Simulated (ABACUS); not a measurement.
The system is NiS.

```
Ni S
1.0
     3.42500    0.00000    0.00000
    -1.71250    2.96614    0.00000
     0.00000    0.00000    5.34000
Ni S
2 2
Direct
  0.00000 0.00000 0.50000
  0.00000 0.00000 0.00000
  0.66667 0.33333 0.75000
  0.33333 0.66667 0.25000
```

```yaml
Program: ABACUS 3.10.1
Task: relaxation of cell and atoms
Functional: revPBE
Potentials_or_basis: PseudoDojo NC SR 0.4.1 PBE standard
Cutoff: 1333 eV
Density_cutoff: 5333 eV
Basis: plane waves
k_mesh: 6 × 6 × 4
Occupations: fermi-dirac, width 0.05 eV
Spin: collinear spin, ferromagnetic start
Starting_moments: "[1.0, 1.0, 0.0, 0.0] μB"
```

At the start: pressure 0.8 GPa; volume 13.56 Å³/atom.

Q: How do energy, volume and symmetry change on relaxing?

A: Over 11 steps the energy falls by 3.6 meV/atom and the volume is 13.67 Å³/atom (+0.8 %); space group P6_3/mmc (No. 194, to 0.05 Å); moment 0.00 μB per cell.

Step by step:
| step | energy change (eV) | largest force (eV/Å) | pressure (GPa) | volume (Å³) |
| --- | --- | --- | --- | --- |
| 1 | 0.0000 | 0.0000 | 0.83 | 54.25 |
| 2 | -0.0007 | 0.0000 | 0.76 | 54.28 |
| 3 | -0.0019 | 0.0000 | 0.62 | 54.33 |
| 4 | -0.0036 | 0.0000 | 0.44 | 54.41 |
| 5 | -0.0056 | 0.0000 | 0.22 | 54.50 |
| 6 | -0.0076 | 0.0000 | 0.00 | 54.59 |
| 7 | -0.0095 | 0.0000 | -0.15 | 54.67 |
| 8 | -0.0112 | 0.0000 | -0.31 | 54.73 |
| 9 | -0.0128 | 0.0000 | -0.40 | 54.77 |
| 10 | -0.0139 | 0.0000 | -0.39 | 54.76 |
| 11 | -0.0144 | 0.0000 | -0.23 | 54.68 |

Final structure:
```
CELL_PARAMETERS angstrom
3.47525 0.00000 0.00000
-1.73762 3.00965 0.00000
0.00000 0.00000 5.22836
ATOMIC_POSITIONS crystal
Ni 0.00000 0.00000 0.50000
Ni 0.00000 0.00000 0.00000
S 0.66667 0.33333 0.75000
S 0.33333 0.66667 0.25000
```

Caveat: the potentials were made for another functional, which shifts forces and pressure.

The revPBE cell relaxation behind this (4 atoms in its input) took 6.1 min of wall time on 4 MPI ranks of Intel Xeon 6975P-C (Granite Rapids). The host was shared with other jobs.
